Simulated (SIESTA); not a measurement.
NbRu under changes of volume

One of the cells (16.462 Å³/atom); the others are scaled copies at fixed shape and fractional positions:

```
Ru Nb
1.0
     3.20509    0.00000    0.00000
     0.00000    3.20509    0.00000
     0.00000    0.00000    3.20509
Ru Nb
1 1
Direct
  0.50000 0.50000 0.50000
  0.00000 0.00000 0.00000
```

* Program: SIESTA 5.4.2
* Functional: PBE
* Potentials or basis: PseudoDojo 0.4 standard (PBE files)
* Basis: DZP (energy shift 0.002 Ry; radii capped at 9.5 bohr)
* Grid cutoff: 800 Ry
* Energy shift: 0.002 Ry
* k mesh: 8 × 8 × 8
* Occupations: fermi-dirac, width 0.05 eV
* Spin: no spin polarisation

| volume (Å³/atom) | energy over the lowest point (meV/atom) | pressure (GPa) |
| --- | --- | --- |
| 15.171 | 36.76 | 15.4 |
| 15.494 | 12.49 | 9.1 |
| 15.817 | 0.00 | 3.6 |
| 16.462 | 5.28 | -5.7 |
| 16.785 | 21.00 | -9.7 |
| 17.108 | ? | ? |

Problem. What does the run at 17.108 Å³/atom give?

Solution. Energy over the lowest point 44.18 meV/atom; pressure -13.1 GPa.

Worked out: A Birch-Murnaghan fit of order 3 (a polynomial in V^(-2/3)) to the other rows has its minimum at 16.04 Å³/atom with B0 = V·E''(V) = 239 GPa and B' = 4.6. It gives 44.20 meV/atom at 17.108 Å³/atom, against the run's 44.18, and -dE/dV = -13.2 GPa, against -13.1.

Energies are extrapolated to zero smearing.

Caveats: semicore shells carry a single zeta, which can move pressures by several GPa and volumes by a few percent; the basis of atomic orbitals isn't converged, which shifts pressures, moduli and gaps.

Cost: 6 timed runs behind this (PBE single point; inputs of 2 atoms) needed 1.9 to 2.3 min of wall time each (median 2 min), on one thread of Arm Neoverse V2. Launch command of the longest: `siesta NbRu.fdf > NbRu.out 2>&1`. The hosts were shared with other jobs, which can slow a run.
